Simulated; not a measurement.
# InAg3 under changes of volume

One of the cells (17.791 Å³/atom); the others are scaled copies at fixed shape and fractional positions:

```xyz
4
Lattice="4.1440 0.0000 0.0000 0.0000 4.1440 0.0000 0.0000 0.0000 4.1440" Properties=species:S:1:pos:R:3 pbc="T T T"
In    0.0000    0.0000    0.0000
Ag    2.0720    2.0720    0.0000
Ag    2.0720    0.0000    2.0720
Ag    0.0000    2.0720    2.0720
```

| Item | Value |
| --- | --- |
| Program | unnamed code |
| Functional | PBEsol |
| Potentials or basis | built-in PAW |
| Cutoff | 420 eV (not typed: the program's choice for these potentials) |
| k mesh | 7 × 7 × 7 |
| Occupations | fermi-dirac, width 0.05 eV |
| Spin | no spin polarisation |

| volume (Å³/atom) | energy over the lowest point (meV/atom) | pressure (GPa) |
| --- | --- | --- |
| 16.723 | 20.91 | 7.2 |
| 17.079 | 8.18 | 4.3 |
| 17.435 | 1.46 | 1.8 |
| 17.791 | 0.00 | -0.4 |
| 18.147 | 3.15 | -2.3 |
| 18.503 | 10.31 | -4.0 |
| 18.858 | ? | ? |

Question: What does the run at 18.858 Å³/atom give?

Answer: Energy over the lowest point 20.94 meV/atom; pressure -5.5 GPa.

Worked out: A Birch-Murnaghan fit of order 3 (a polynomial in V^(-2/3)) to the other rows has its minimum at 17.72 Å³/atom with B0 = V·E''(V) = 106 GPa and B' = 5.7. It gives 20.95 meV/atom at 18.858 Å³/atom, against the run's 20.94, and -dE/dV = -5.5 GPa, against -5.5.

Energies are extrapolated to zero smearing.

Caveats: the PAW data sets come from PBE, with cores solved anew for the run's functional, which leaves a small shift of forces and pressure.

Timing: 7 timed runs behind this (PBEsol single point; inputs of 4 atoms) took 3 to 6.3 s of wall time each (median 4.1 s), on one thread of Intel Xeon at 2.3 GHz. Launch command: `dft run input.yaml --threads 1 --pin off --max-ram 3584MiB --backend cpu --events-out ev --progress --plain --runs-dir out`. The hosts were shared, so the times are rough. The program was a development build.
